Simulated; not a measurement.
# Debugging a calculation of ZrS

Intended: ZrS, PBE, plane waves and PAW. The input:

```yaml
crystal:
  lattice:
    - [0.0, 2.625, 2.625]
    - [2.625, 0.0, 2.625]
    - [2.625, 2.625, 0.0]
  atoms:
    - { symbol: Zr, position: [0.0, 0.0, 0.0] }
    - { symbol: S, position: [0.5, 0.5, 0.5] }
basis:
  ecutwfc: 420
kpoints:
  mp_grid: { grid: [14, 14, 14] }
hamiltonian:
  xc: optb88
scf:
  occupations: { method: gaussian, width: 0.1 }
output:
  forces: true
  stress: true
  eigenvalues: true
```

Command:

```bash
dft run input.yaml --threads 1 --pin off --max-ram 2560MiB --backend cpu --events-out ev --progress --plain --runs-dir out
```

Output, shortened:

```text
Error: YAML parse error: error: line 14 column 7: hamiltonian.xc: unknown variant `optb88`, expected one of `lda`, `lda-pw`, `pw92`, `pbe`, `pbesol`, `rpbe`, `revpbe`, `blyp`, `pbe0`, `revpbe0`, `b3lyp`, `b3lyp5`, `hse06`, `wpbeh`, `hiss`, `lc_wpbe`, `cam_b3lyp`, `hf`, `r2scan`, `r2scanh`, `r2scan0`, `r2scan50`
  --> <input>:14:7
   |
12 |   mp_grid: { grid: [14, 14, 14] }
13 | hamiltonian:
14 |   xc: optb88
   |       ^ hamiltonian.xc: unknown variant `optb88`, expected one of `lda`, `lda-pw`, `pw92`, `pbe`, `pbesol`, `rpbe`, `revpbe`, `blyp`, `pbe0`, `revpbe0`, `b3lyp`, `b3lyp5`, `hse06`, `wpbeh`, `hiss`, `lc_wpbe`, `cam_b3lyp`, `hf`, `r2scan`, `r2scanh`, `r2scan0`, `r2scan50`
15 | scf:
16 |   occupations: { method: gaussian, width: 0.1 }
   |
```

**Question.** Why did this happen?

**Answer.** The fault is a functional's name that the program doesn't know. The name isn't in the program's list. The cure is a listed name.

The change to the input:

```diff
 hamiltonian:
-  xc: optb88
+  xc: pbe
```

With the mended input the run converges and gives no gap, a pressure of -1.62 GPa.

Time of the mended run: 2.4 s on 1 thread of Intel(R) Xeon(R) 6975P-C (Granite Rapids), with other jobs on the host, peak memory 0.39 GiB.